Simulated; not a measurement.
KBrF$_{4}$: reading a single point

```
CELL_PARAMETERS angstrom
0.00000 6.24898 0.00000
6.24898 0.00000 0.00000
3.12449 3.12449 -5.62105
ATOMIC_POSITIONS crystal
K 0.25000 0.25000 0.50000
K 0.75000 0.75000 0.50000
F 0.77300 0.27300 0.75800
F 0.27300 0.46900 0.75800
F 0.46900 0.96900 0.75800
F 0.96900 0.77300 0.75800
F 0.72700 0.53100 0.24200
F 0.22700 0.72700 0.24200
F 0.03100 0.22700 0.24200
F 0.53100 0.03100 0.24200
Br 0.50000 0.00000 0.00000
Br 0.00000 0.50000 0.00000
```

Single point with PBE, no spin polarisation. Cutoff 420 eV, PAW datasets, 5×5×5 Γ-centred k mesh, fermi-dirac filling (width 0.1 eV).

Task: Give the Bader charges.

Result: Bader charges in e: K +0.91, Br +1.49, F -0.60. In the mean Br gives up most and F takes most.

Task: Is it stable against the elements?

Result: -1.67 eV an atom against the elements' usual phases (free molecules for gases, crystals otherwise, with no correction for O₂ or N₂), so it is bound against them; other compounds may still compete. Relaxing would lower it.

Task: Which orbitals make up the band edges?

Result: Within 0.7 eV of the edges, the states project mainly on Br p (55 %) and F p (44 %) below the gap and on Br p (57 %) and F p (36 %) above it.

Task: Is there a gap, and of what kind?

Result: The gap is 3.42 eV, indirect (the least direct gap found is 3.45 eV).

Task: What does the stress say?

Result: The pressure is 2.1 GPa (compression positive), so with the atoms held at these fractions the cell would first expand.

Origin: a database entry at a rescaled volume.

Timing: the run behind this (12 atoms in its input) needed 65 s (wall time) on one thread (processor not recorded). The program was a development build.
